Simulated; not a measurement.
Notes on Rb2PdCl6

```yaml
crystal:
  lattice:
    - [0.00000, 4.95626, 4.95626]
    - [4.95626, 0.00000, 4.95626]
    - [4.95626, 4.95626, 0.00000]
  atoms:
    - { symbol: Pd, position: [0.00000, 0.00000, 0.00000] }
    - { symbol: Rb, position: [0.25000, 0.25000, 0.25000] }
    - { symbol: Rb, position: [0.75000, 0.75000, 0.75000] }
    - { symbol: Cl, position: [0.76000, 0.24000, 0.24000] }
    - { symbol: Cl, position: [0.24000, 0.76000, 0.24000] }
    - { symbol: Cl, position: [0.24000, 0.76000, 0.76000] }
    - { symbol: Cl, position: [0.76000, 0.24000, 0.76000] }
    - { symbol: Cl, position: [0.24000, 0.24000, 0.76000] }
    - { symbol: Cl, position: [0.76000, 0.76000, 0.24000] }
```

The numbers come from plane-wave PAW DFT: PBE, no spin polarisation, 420 eV, 5×5×5 Γ-centred k points, fermi-dirac occupations (width 0.1 eV). Nothing was relaxed.

(1) Describe some of the short contacts.

(2) Which orbitals make up the band edges?

(3) Metal or insulator? Give the gap.

(4) What is the formation energy?

(5) How is the charge shared?

Origin: a database entry at a rescaled volume.

## Answers

(1) Pd–Cl at 2.38 Å: least valence density 0.55 e/Å³ and ELF 0.38 there. Rb–Cl at 3.51 Å: least valence density 0.05 e/Å³ and ELF 0.02 there, a closed-shell (ionic or weak) contact. These are pseudo-fields; inside the PAW spheres they differ from the all-electron ones.

(2) Within 0.7 eV of the edges, the states project mainly on Cl p (89 %) below the gap and on Cl p (64 %) and Pd d (33 %) above it.

(3) The gap is 0.97 eV, indirect (the least direct gap found is 0.99 eV).

(4) -1.21 eV an atom against the elements' usual phases (free molecules for gases, crystals otherwise, with no correction for O₂ or N₂), so it is bound against them; other compounds may still compete. Relaxing would lower it.

(5) Bader charges in e: Rb +0.87, Pd +0.93, Cl -0.44. In the mean Pd gives up most and Cl takes most.

The run behind this (9 atoms in its input) took 60 s on one thread (processor not recorded). The program was a development build.
